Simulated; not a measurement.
# SiS2: the effect of functional

The system is SiS2.

```
S Si
1.0
    -2.77961    2.77961    4.33698
     2.77961   -2.77961    4.33698
     2.77961    2.77961   -4.33698
S Si
4 2
Cartesian
  1.3898 1.5732 3.2527
  1.5732 -1.3898 5.4212
  1.2064 4.1694 1.0842
  1.3898 1.2064 -1.0842
  0.0000 0.0000 0.0000
  0.0000 2.7796 2.1685
```

The cell comes from a database or a generator and needn't be the stable form of this composition.

Alike in all runs:

| Quantity | Value |
| --- | --- |
| Program | unnamed code |
| Task | band structure |
| Potentials or basis | all-electron LAPW, scalar-relativistic |
| Basis error allowed | 0.002 eV/atom |
| k mesh | 7 × 7 × 7 |
| Occupations | fermi-dirac, width 0.05 eV |
| Spin | no spin polarisation |

Problem. One run gave: gap on the mesh 3.60 eV; pressure 0.3 GPa; largest force 0.05 eV/Å. Which functional did it use?
A. r2SCAN
B. PBEsol
C. LDA

Solution. A.

```tsv
functional	cutoff	gap on the mesh (eV)	pressure (GPa)	largest force (eV/Å)
PBEsol	250 eV (chosen from the basis error)	3.12	0.1	0.18
LDA	251 eV (chosen from the basis error)	3.05	-1.6	0.06
r2SCAN	249 eV (chosen from the basis error)	3.60	0.3	0.05
```

A k mesh can miss the band edges.

Wall-clock times with 6 atoms in the input: LDA band structure, 49 s; PBEsol band structure, 54 s; r2SCAN band structure, 54 s. They ran on 4 threads of Intel Xeon at 2.5 GHz (Skylake/Cascade Lake). Each time covers all that its run computed. The hosts were shared, so the times are rough. The program was a development build.
